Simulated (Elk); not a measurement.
**Density of states of Sn**

```cif
data_structure
_symmetry_space_group_name_H-M 'Fm-3m'
_symmetry_Int_Tables_number 225
_cell_length_a 4.7834
_cell_length_b 4.7834
_cell_length_c 4.7834
_cell_angle_alpha 90.000
_cell_angle_beta 90.000
_cell_angle_gamma 90.000
_cell_volume 109.45
loop_
_atom_site_label
_atom_site_type_symbol
_atom_site_symmetry_multiplicity
_atom_site_Wyckoff_symbol
_atom_site_fract_x
_atom_site_fract_y
_atom_site_fract_z
_atom_site_occupancy
Sn1 Sn 4 a 0.00000 0.00000 0.00000 1
```

The runs use the primitive cell with vectors (0.000, 2.392, 2.392), (2.392, 0.000, 2.392), (2.392, 2.392, 0.000) Å, to which the k mesh refers.

The cell is the one relaxed in the Materials Project (mp-1022725), not relaxed further here; entries there can be hypothetical.

No spin–orbit coupling, which matters for the heavy atoms here.

Computed with DFT, PBE, all-electron APW+lo, Dirac cores, scalar-relativistic bands in Elk 11.2.3 with local patches.

Settings: a Γ-centred 12×12×12 k mesh, Fermi–Dirac smearing of 0.0544 eV, R·Kmax = 8 on the mean sphere radius, lmax = 10, no spin polarisation; no run of a second program bears this one out, and levels, gaps and moments can depend on Elk's basis and start.

States per eV and cell, averaged over 0.4 eV, from -11.3 to 6.6 eV, with energies (bin centres) from the Fermi level; empty bins are left out. The partial columns, the largest 3 alone, are parts inside the muffin-tin spheres by angular momentum, or the part between the spheres (interstitial), summed over atoms of an element.

```
E (eV)  total  interstitial  Sn p  Sn s
 -11.2   0.01          0.00  0.00  0.00
 -10.8   0.06          0.03  0.00  0.03
 -10.4   0.13          0.06  0.00  0.07
 -10.1   0.17          0.08  0.01  0.09
  -9.7   0.21          0.10  0.01  0.10
  -9.3   0.23          0.11  0.01  0.11
  -8.9   0.26          0.12  0.01  0.13
  -8.5   0.29          0.13  0.02  0.14
  -8.1   0.31          0.14  0.02  0.15
  -7.7   0.35          0.15  0.02  0.17
  -7.4   0.40          0.16  0.03  0.20
  -7.0   0.48          0.19  0.03  0.25
  -6.6   0.51          0.20  0.03  0.28
  -6.2   0.47          0.18  0.03  0.26
  -5.8   0.43          0.15  0.02  0.25
  -5.4   0.44          0.14  0.02  0.27
  -5.0   0.36          0.11  0.01  0.23
  -4.7   0.09          0.03  0.00  0.06
  -4.3   0.06          0.03  0.02  0.00
  -3.9   0.15          0.09  0.06  0.01
  -3.5   0.25          0.14  0.09  0.01
  -3.1   0.39          0.22  0.14  0.03
  -2.7   0.66          0.36  0.24  0.05
  -2.3   0.75          0.40  0.26  0.07
  -2.0   0.54          0.27  0.18  0.07
  -1.6   0.41          0.20  0.14  0.06
  -1.2   0.49          0.25  0.17  0.06
  -0.8   0.53          0.27  0.19  0.05
  -0.4   0.54          0.27  0.20  0.05
   0.0   0.53          0.26  0.20  0.05
   0.4   0.54          0.27  0.20  0.04
   0.7   0.58          0.29  0.22  0.04
   1.1   0.62          0.31  0.24  0.04
   1.5   0.68          0.34  0.27  0.03
   1.9   0.76          0.37  0.32  0.03
   2.3   0.78          0.38  0.34  0.03
   2.7   0.75          0.36  0.33  0.03
   3.1   0.71          0.33  0.32  0.02
   3.4   0.68          0.31  0.31  0.02
   3.8   0.64          0.29  0.30  0.02
   4.2   0.60          0.26  0.29  0.01
   4.6   0.59          0.25  0.30  0.01
   5.0   0.56          0.22  0.29  0.01
   5.4   0.50          0.20  0.27  0.01
   5.8   0.45          0.18  0.23  0.01
   6.1   0.44          0.20  0.18  0.02
   6.5   0.49          0.26  0.16  0.02
```

Problem. Which of the resolved shells contributes most within 0.3 eV of the Fermi level?

Solution. Sn p, with 37 % of all states there; Sn s follows with 9 %.

Cost: the Elk run behind this took 42 s of wall time on one thread (processor not recorded). The command was `OMP_NUM_THREADS=1 elk`.
